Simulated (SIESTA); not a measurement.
Mn:

```
CELL_PARAMETERS angstrom
2.48365 0.00000 0.00000
-1.24182 2.15090 0.00000
0.00000 0.00000 4.02620
ATOMIC_POSITIONS crystal
Mn 0.33333 0.66667 0.25000
Mn 0.66667 0.33333 0.75000
```

This isn't the form of Mn at room conditions, which is a 58-atom cubic cell.

Base run:

```yaml
Program: SIESTA 5.4.2
Functional: PBE
Potentials_or_basis: PseudoDojo 0.4 standard (PBE files)
Basis: DZP (energy shift 0.003 Ry; two zetas on semicore shells)
Grid_cutoff: 800 Ry
Energy_shift: 0.003 Ry
k_mesh: 12 × 12 × 7
Occupations: fermi-dirac, width 0.05 eV
Spin: collinear spin, ferromagnetic start
Starting_moments: "[4.0, 4.0] μB"
Fixed_moment: 2 μB
```

Its results: pressure 6.6 GPa; site moments Mn +1.00 μB.

The run is repeated on the same cell with these changes: fixed moment from 2 μB to 6 μB. What comes out?

Pressure 60.1 GPa; site moments Mn +3.00 μB.

Caveats: the moment is held away from its start; short orbitals over semicore shells can move pressures by several GPa; the basis of atomic orbitals isn't converged, which shifts pressures, moduli and gaps; the total moment is fixed, so each spin has its own Fermi level; the pressure on the cell as given is tens of GPa (some runs).

Of two timed runs behind this (PBE single point; inputs of 2 atoms), the shorter took 84 s of wall time and the longer 1.7 min, on one thread of AMD EPYC 9R45 (Zen 5). The hosts were shared with other jobs.
